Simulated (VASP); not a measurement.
# HgS (F-43m) in VASP: notebook

One crystal, HgS, is run at these levels: PBE0(alpha), PBE; tasks: single point.

Everything below comes from runs of VASP 6.6.1. Logs are shortened: lines on timing, memory, paths and dates and some standing lists are left out, and cuts for length are marked.

### Step 1. The structure

The structure is cubic, space group F-43m (No. 216). Conventional cell: a = 5.852 Å, b = 5.852 Å, c = 5.852 Å, α = 90.00°, β = 90.00°, γ = 90.00°. Hg (site symmetry -43m) has 4 S at 2.53 Å as nearest neighbours. S (site symmetry -43m) has 4 Hg at 2.53 Å as nearest neighbours.

Measurements of this composition are mostly on another form, of space group No. 152.

### Step 2. Single point, PBE0(alpha)

POSCAR

```
HgS
1.0
    0.0000000000      2.9258500000      2.9258500000
    2.9258500000      0.0000000000      2.9258500000
    2.9258500000      2.9258500000      0.0000000000
Hg S
1 1
Direct
    0.0000000000      0.0000000000      0.0000000000
    0.7500000000      0.7500000000      0.7500000000
```

INCAR.step1

```
ALGO = Normal
EDIFF = 1E-5
ENCUT = 520
GGA = PE
ISIF = 2
ISMEAR = -1
LASPH = T
LREAL = F
LWAVE = T
NBANDS = 16
NELM = 60
PREC = Accurate
SIGMA = 0.05
```

INCAR.step2

```
AEXX = 0.4
ALGO = Normal
EDIFF = 1E-6
ENCUT = 520
GGA = PE
HFRCUT = -1
ISIF = 2
ISMEAR = -1
ISTART = 1
LASPH = T
LCHARG = F
LHFCALC = T
LREAL = F
LWAVE = F
NBANDS = 16
NELM = 60
PREC = Accurate
PRECFOCK = Fast
SIGMA = 0.05
```

KPOINTS

```
k-points
0
Gamma
  4 4 4
```

Potentials or basis: VASP PAW PBE potentials, release 64 (Hg, S).

On the command line:

```bash
cat potpaw_PBE.64/Hg/POTCAR potpaw_PBE.64/S/POTCAR > POTCAR
cp INCAR.step1 INCAR
mpirun -np 1 vasp_std > vasp.out
cp INCAR.step2 INCAR
mpirun -np 1 vasp_std > vasp.out
```

OUTCAR:

```text
AEXX = 0.4
   EDIFF = 1E-6
   ENCUT = 520
   GGA = PE
   ISIF = 2
   ISMEAR = -1
   ISTART = 1
   LASPH = T
   LHFCALC = T
   LREAL = F
   NELM = 60
   PREC = Accurate
   PRECFOCK = Fast

 ion  position               nearest neighbor table
   1  0.000  0.000  0.000-   2 2.53   2 2.53   2 2.53   2 2.53
   2  0.750  0.750  0.750-   1 2.53   1 2.53   1 2.53   1 2.53

  LATTYP: Found a face centered cubic cell.
 ALAT       =     5.8517000000

  Lattice vectors:

 A1 = (   0.0000000000,   2.9258500000,   2.9258500000)
 A2 = (   2.9258500000,   0.0000000000,   2.9258500000)
 A3 = (   2.9258500000,   2.9258500000,   0.0000000000)

Analysis of symmetry for initial positions (statically):
=====================================================================
 Subroutine PRICEL returns:
 Original cell was already a primitive cell.

 Routine SETGRP: Setting up the symmetry group for a
 face centered cubic supercell.

 Subroutine GETGRP returns: Found 24 space group operations
 (whereof 24 operations were pure point group operations)
 out of a pool of 48 trial point group operations.

The static configuration has the point symmetry T_d .

Analysis of symmetry for dynamics (positions and initial velocities):
=====================================================================
 Subroutine PRICEL returns:
 Original cell was already a primitive cell.

 Routine SETGRP: Setting up the symmetry group for a
 face centered cubic supercell.

 Subroutine GETGRP returns: Found 24 space group operations
 (whereof 24 operations were pure point group operations)
 out of a pool of 48 trial point group operations.

The dynamic configuration has the point symmetry T_d .

 Subroutine INISYM returns: Found 24 space group operations
 (whereof 24 operations are pure point group operations),
 and found     1 'primitive' translations

----------------------------------------------------------------------------------------

                                     Primitive cell

  volume of cell :      50.0941

  direct lattice vectors                    reciprocal lattice vectors
     0.000000000  2.925850000  2.925850000    -0.170890510  0.170890510  0.170890510
     2.925850000  0.000000000  2.925850000     0.170890510 -0.170890510  0.170890510
     2.925850000  2.925850000  0.000000000     0.170890510  0.170890510 -0.170890510

  length of vectors
     4.137776751  4.137776751  4.137776751     0.295991047  0.295991047  0.295991047

  position of ions in fractional coordinates (direct lattice)
     0.000000000  0.000000000  0.000000000
     0.750000000  0.750000000  0.750000000

  ion indices of the primitive-cell ions
   primitive index   ion index
                 1           1
                 2           2

----------------------------------------------------------------------------------------

 KPOINTS: k-points

Automatic generation of k-mesh.
 Grid dimensions read from file:
 generate k-points for:    4    4    4

 Generating k-lattice:

  Cartesian coordinates                     Fractional coordinates (reciprocal lattice)
    -0.042722628  0.042722628  0.042722628     0.250000000  0.000000000  0.000000000
     0.042722628 -0.042722628  0.042722628     0.000000000  0.250000000  0.000000000
     0.042722628  0.042722628 -0.042722628     0.000000000  0.000000000  0.250000000

  Length of vectors
     0.073997762  0.073997762  0.073997762

  Shift w.r.t. Gamma in fractional coordinates (k-lattice)
     0.000000000  0.000000000  0.000000000

 Subroutine IBZKPT returns following result:
 ===========================================

 Found      8 irreducible k-points:

 Following reciprocal coordinates:
            Coordinates               Weight
  0.000000  0.000000  0.000000      1.000000
  0.250000  0.000000  0.000000      8.000000
  0.500000  0.000000  0.000000      4.000000
  0.250000  0.250000  0.000000      6.000000
  0.500000  0.250000  0.000000     24.000000
 -0.250000  0.250000  0.000000     12.000000
  0.500000  0.500000  0.000000      3.000000
 -0.250000  0.500000  0.250000      6.000000
   k-points           NKPTS =      8   k-points in BZ     NKDIM =     64   number of bands    NBANDS=     16
   number of dos      NEDOS =    301   number of ions     NIONS =      2
   total plane-waves  NPLWV =  32768
   dimension x,y,z NGX =    32 NGY =   32 NGZ =   32
   dimension x,y,z NGXF=    64 NGYF=   64 NGZF=   64
   ions per type =               1   1
   NGX,Y,Z   is equivalent  to a cutoff of  12.86, 12.86, 12.86 a.u.
   NGXF,Y,Z  is equivalent  to a cutoff of  25.71, 25.71, 25.71 a.u.
 SYSTEM =  unknown system
   PREC   = accura    normal or accurate (medium, high low for compatibility)
   ISTART =      1    job   : 0-new  1-cont  2-samecut
   ICHARG =      0    charge: 1-file 2-atom 10-const
   ISPIN  =      1    spin polarized calculation?
   LNONCOLLINEAR =      F non collinear calculations
   LSORBIT =      F    spin-orbit coupling
   LASPH  =      T    aspherical Exc in radial PAW
   ENCUT  =  520.0 eV  38.22 Ry    6.18 a.u.   7.69  7.69  7.69*2*pi/ulx,y,z
   NELM   =     60;   NELMIN=  2; NELMDL=  0     # of ELM steps
   EDIFF  = 0.1E-05   stopping-criterion for ELM
   LREAL  =      F    real-space projection
   EDIFFG = 0.1E-04   stopping-criterion for IOM
   NSW    =      0    number of steps for IOM
   IBRION =     -1    ionic relax: 0-MD 1-quasi-New 2-CG
   NFREE  =      0    steps in history (QN), initial steepest desc. (CG)
   ISIF   =      2    stress and relaxation
   ISYM   =      3    0-nonsym 1-usesym 2-fastsym
   POTIM  = 0.5000    time-step for ionic-motion
   TEBEG  =    0.0;   TEEND  =   0.0 temperature during run
   PSTRESS=    0.0 pullay stress
   NELECT =      18.0000    total number of electrons
   NUPDOWN=      -1.0000    fix difference up-down
   EMIN   =  10.00;   EMAX   =-10.00  energy-range for DOS
   EFERMI =   0.00;   METHOD = LEGACY
   ISMEAR =    -1;   SIGMA  =   0.05  broadening in eV -4-tet -1-fermi 0-gaus
   EFERMI_NEDOS =   21; number of points for ismear=-14 and -15
   IALGO  =     38    algorithm
   IMIX   =      1    mixing-type and parameters
     AMIX     =   0.40;   BMIX     =  1.00
     AMIX_MAG =   1.60;   BMIX_MAG =  1.00
  volume/ion in A,a.u.               =      25.05       169.03
  Fermi-wavevector in a.u.,A,eV,Ry     =   1.163868  2.199391 18.430288  1.354588
  Thomas-Fermi vector in A             =   2.300412
   LORBIT       =      0    0 simple, 1 ext, 2 COOP (PROOUT), +10 PAW based schemes
   GGA     = PE    functional components
   LHFCALC =     T    Hartree Fock is set to
   PRECFOCK=fast      Normal, Fast or Accurate (Low or Medium for compatibility)
   ENCUT4O =  -1.0   cutoff for four orbital integrals eV
   NKREDX  =     1    reduce k-point grid by
   NKREDY  =     1    reduce k-point grid by
   NKREDZ  =     1    reduce k-point grid by
   AEXX    =    0.4000 exact exchange contribution
   HFSCREEN=    0.0000 screening length (either q_TF or 0.3 A-1)
   HFSCREENC=   0.0000 screening length for correlation (either q_TF or 0.3 A-1)
   ENCUTFOCK=  -1.0 apply spherical cutoff to Coloumb kernel
   IVDW    =     0    specifies the selected vdW correction
   LEPSILON=     F    determine dielectric tensor
   LRPA    =     F    only Hartree local field effects (RPA)
 non-spin polarized calculation
  energy-cutoff  :      520.00
  volume of cell :       50.09
 maximum number of plane-waves:      1363
 NGX is ok and might be reduce to    32
  NGX = 18; NGY = 18; NGZ = 18

 number of electron      17.9999999 magnetization

 Free energy of the ion-electron system (eV)
  ---------------------------------------------------
  ext. energy  EPLUGINS =         0.00000000
  ---------------------------------------------------
  free energy    TOTEN  =        -7.59943042 eV

  energy without entropy =       -7.59943042  energy(sigma->0) =       -7.59943042

 E-fermi :   1.6883     XC(G=0):  -6.1559

 val. band max:        0.5933963173   @ k =   0.0000   0.0000   0.0000
 cond. band min:       2.7768374323   @ k =   0.0000   0.0000   0.0000
 fundamental gap:      2.1834411149
 Fermi energy:         1.6883449654

 k-point     1 :       0.0000    0.0000    0.0000
  band No.  band energies     occupation
      1     -14.7946      2.00000
      2      -8.1026      2.00000
      3      -8.1026      2.00000
      4      -8.1026      2.00000
      5      -7.1638      2.00000
      6      -7.1638      2.00000
[... 8 lines left out ...]
     15      15.4385      0.00000
     16      15.4385      0.00000

 k-point     2 :       0.2500    0.0000    0.0000
  band No.  band energies     occupation
      1     -14.4720      2.00000
      2      -7.9779      2.00000
      3      -7.9779      2.00000
      4      -7.8376      2.00000
      5      -7.1605      2.00000
      6      -7.1605      2.00000
[... 8 lines left out ...]
     15      14.3220      0.00000
     16      14.3220      0.00000

 k-point     3 :       0.5000    0.0000    0.0000
  band No.  band energies     occupation
      1     -14.1689      2.00000
      2      -7.8841      2.00000
      3      -7.8841      2.00000
      4      -7.0990      2.00000
      5      -7.0990      2.00000
      6      -6.7049      2.00000
[... 8 lines left out ...]
     15      16.1155      0.00000
     16      16.1155      0.00000

 k-point     4 :       0.2500    0.2500    0.0000
  band No.  band energies     occupation
      1     -14.3628      2.00000
      2      -7.9917      2.00000
      3      -7.8211      2.00000
      4      -7.8211      2.00000
      5      -7.2335      2.00000
      6      -7.0910      2.00000
[... 8 lines left out ...]
     15      15.4834      0.00000
     16      17.6945      0.00000

 k-point     5 :       0.5000    0.2500    0.0000
  band No.  band energies     occupation
      1     -14.0556      2.00000
      2      -7.8245      2.00000
      3      -7.6721      2.00000
      4      -7.4019      2.00000
      5      -7.0749      2.00000
      6      -6.7435      2.00000
[... 8 lines left out ...]
     15      16.2274      0.00000
     16      17.1715      0.00000

 k-point     6 :      -0.2500    0.2500    0.0000
  band No.  band energies     occupation
      1     -14.1564      2.00000
      2      -7.8329      2.00000
      3      -7.8106      2.00000
      4      -7.3664      2.00000
      5      -7.1937      2.00000
      6      -6.9915      2.00000
[... 8 lines left out ...]
     15      15.8287      0.00000
     16      16.9614      0.00000

 k-point     7 :       0.5000    0.5000    0.0000
  band No.  band energies     occupation
      1     -13.9636      2.00000
      2      -7.8401      2.00000
      3      -7.4508      2.00000
      4      -7.4508      2.00000
      5      -7.0116      2.00000
      6      -6.6649      2.00000
[... 8 lines left out ...]
     15      15.5524      0.00000
     16      17.1088      0.00000

 k-point     8 :      -0.2500    0.5000    0.2500
  band No.  band energies     occupation
      1     -13.9491      2.00000
      2      -7.7146      2.00000
      3      -7.6098      2.00000
      4      -7.2385      2.00000
      5      -7.2269      2.00000
      6      -6.3126      2.00000
[... 8 lines left out ...]
     15      16.6530      0.00000
     16      16.9576      0.00000

------------------------ aborting loop because EDIFF is reached ----------------------------------------

  FORCE on cell =-STRESS in cart. coord.  units (eV):
  Direction    XX          YY          ZZ          XY          YZ          ZX
  --------------------------------------------------------------------------------------
  -------------------------------------------------------------------------------------
  Total        0.4781855      0.4781855      0.4781855      0.0000000      0.0000000      0.0000000
  in kB       15.2939907     15.2939907     15.2939907      0.0000000      0.0000000      0.0000000
  external PRESSURE =      15.2939907 kB  Pullay stress =       0.0000000 kB

 VOLUME and BASIS-vectors are now :
 -----------------------------------------------------------------------------
  energy-cutoff  :      520.00
  volume of cell :       50.09
      direct lattice vectors                 reciprocal lattice vectors
     0.000000000  2.925850000  2.925850000    -0.170890510  0.170890510  0.170890510
     2.925850000  0.000000000  2.925850000     0.170890510 -0.170890510  0.170890510
     2.925850000  2.925850000  0.000000000     0.170890510  0.170890510 -0.170890510

 POSITION                                       TOTAL-FORCE (eV/Angst)
 -----------------------------------------------------------------------------------
      0.00000      0.00000      0.00000        -0.000000     -0.000000     -0.000000
      4.38877      4.38877      4.38877         0.000000      0.000000      0.000000
 -----------------------------------------------------------------------------------
    total drift:                               -0.000022     -0.000033     -0.000026

  FREE ENERGIE OF THE ION-ELECTRON SYSTEM (eV)
  ---------------------------------------------------
  free  energy   TOTEN  =        -7.5994304179 eV

  energy  without entropy=       -7.5994304179  energy(sigma->0) =       -7.59943042
```

It took 2.4 min on 1 thread of AMD EPYC 9R45 (Zen 5), shared host; peak memory 0.15 GiB.

What came out:

- Free energy: -7.5994 eV
- Pressure: 1.5 GPa
- Band gap on the k mesh: 2.18 eV, direct

Caveat: the k mesh is coarse (spacing up to 0.46 Å⁻¹), so the values aren't converged, least of all with exact exchange; the PAW data sets were made with another functional, which shifts forces and pressure a little; spin-orbit coupling is left out, which moves the levels of the heavy elements.

[end of part 1 of 2]
